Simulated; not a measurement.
The system is TaAgO3.

```
Ta Ag O
1.0
     2.76405    1.59583    4.57197
    -2.76405    1.59583    4.57197
     0.00000   -3.19165    4.57197
Ta Ag O
2 2 6
Direct
  0.50000 0.50000 0.50000
  0.00000 0.00000 0.00000
  0.25080 0.25080 0.25080
  0.75080 0.75080 0.75080
  0.25870 0.68920 0.79910
  0.68920 0.79910 0.25870
  0.79910 0.25870 0.68920
  0.75870 0.29910 0.18920
  0.18920 0.75870 0.29910
  0.29910 0.18920 0.75870
```

- Program: an electronic-structure code
- Task: relaxation of cell and atoms
- Functional: PBEsol
- Potentials or basis: built-in PAW
- Cutoff: 420 eV (not typed: the program's choice for these potentials)
- k mesh: 6 × 6 × 6
- Occupations: fermi-dirac, width 0.05 eV
- Spin: no spin polarisation

At the start: volume 12.10 Å³/atom.

How do energy, volume and symmetry change on relaxing?

It ends after 10 steps and the volume is 11.95 Å³/atom (-1.2 %); space group R-3c (No. 167, to 0.05 Å).

The path:
| step | energy change (eV) | largest force (eV/Å) | volume (Å³) |
| --- | --- | --- | --- |
| 1 | 0.0000 | 0.7535 | 121.00 |
| 2 | -0.1212 | 0.1634 | 120.56 |
| 3 | -0.1432 | 0.0641 | 119.84 |
| 4 | -0.1481 | 0.0233 | 119.61 |
| 5 | -0.1484 | 0.0326 | 119.61 |
| 6 | -0.1493 | 0.0022 | 119.66 |
| 7 | -0.1497 | 0.0017 | 119.58 |
| 8 | -0.1448 | 0.0017 | 119.58 |
| 9 | -0.1451 | 0.0004 | 119.53 |
| 10 | -0.1449 | 0.0004 | 119.53 |

Final structure:
```cif
data_structure
_symmetry_space_group_name_H-M 'P 1'
_symmetry_Int_Tables_number 1
_cell_length_a 5.5827
_cell_length_b 5.5827
_cell_length_c 5.5827
_cell_angle_alpha 58.753
_cell_angle_beta 58.753
_cell_angle_gamma 58.753
_cell_volume 119.53
loop_
_atom_site_label
_atom_site_type_symbol
_atom_site_fract_x
_atom_site_fract_y
_atom_site_fract_z
_atom_site_occupancy
Ta1 Ta 0.49965 0.49965 0.49965 1
Ta2 Ta 0.99965 0.99965 0.99965 1
Ag1 Ag 0.24959 0.24959 0.24959 1
Ag2 Ag 0.74959 0.74959 0.74959 1
O1 O 0.24948 0.68171 0.81737 1
O2 O 0.68171 0.81737 0.24948 1
O3 O 0.81737 0.24948 0.68171 1
O4 O 0.74948 0.31737 0.18171 1
O5 O 0.18171 0.74948 0.31737 1
O6 O 0.31737 0.18171 0.74948 1
```

Caveat: the plane-wave basis is chosen anew once the cell has moved, so the energies of steps on either side of that aren't comparable; the pressure holds a Pulay correction of +0.7 GPa for the finite cutoff; the PAW data sets come from PBE, with cores solved anew for the run's functional, which leaves a small shift of forces and pressure.

Run time: the PBEsol cell relaxation behind this (10 atoms in its input) needed 59 s (wall time) on 4 threads of Arm Neoverse V2, with a peak memory of 0.58 GiB. Command: `dft run input.yaml --threads 4 --pin off --max-ram 11264MiB --backend cpu --events-out ev --progress --plain --runs-dir out`. The host was shared, so the time is rough. The program was a development build.
